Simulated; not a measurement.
Sn under changes of volume

One of the cells (33.803 Å³/atom); the others are scaled copies at fixed shape and fractional positions:

```
CELL_PARAMETERS angstrom
0.00000 3.23334 3.23334
3.23334 0.00000 3.23334
3.23334 3.23334 0.00000
ATOMIC_POSITIONS crystal
Sn 0.75000 0.75000 0.75000
Sn 0.50000 0.50000 0.50000
```

This isn't the form of Sn at room conditions, which is tetragonal (white tin).

```yaml
Program: an electronic-structure code
Functional: r2SCAN
Potentials_or_basis: all-electron LAPW, scalar-relativistic
Cutoff: 257 eV (chosen from the basis error)
Basis_error_allowed: 0.001 eV/atom
k_mesh: 7 × 7 × 7
Occupations: fermi-dirac, width 0.05 eV
Spin: no spin polarisation
```

| volume (Å³/atom) | energy over the lowest point (meV/atom) | pressure (GPa) |
| --- | --- | --- |
| 31.775 | 61.13 | 6.0 |
| 32.451 | 38.93 | 4.6 |
| 33.127 | 22.14 | 3.4 |
| 33.803 | ? | ? |
| 34.479 | 3.16 | 1.2 |
| 35.155 | 0.00 | 0.3 |
| 35.831 | 0.42 | -0.5 |

**Question.** What does the run at 33.803 Å³/atom give?

**Answer.** Energy over the lowest point 10.38 meV/atom; pressure 2.2 GPa.

Worked out: A Birch-Murnaghan fit of order 3 (a polynomial in V^(-2/3)) to the other rows has its minimum at 35.40 Å³/atom with B0 = V·E''(V) = 44 GPa and B' = 4.3. It gives 10.42 meV/atom at 33.803 Å³/atom, against the run's 10.38, and -dE/dV = 2.2 GPa, against 2.2.

Energies are extrapolated to zero smearing.

Cost: 7 timed runs behind this (r2SCAN single point; inputs of 2 atoms) took 17 to 18 s of wall time each (median 17 s), on one thread of Intel Xeon at 2.5 GHz (Skylake/Cascade Lake). Launch command: `dft run input.yaml --threads 1 --pin off --max-ram 3072MiB --backend cpu --events-out ev --progress --plain --runs-dir out`. The hosts were shared, so the times are rough. The program was a development build.
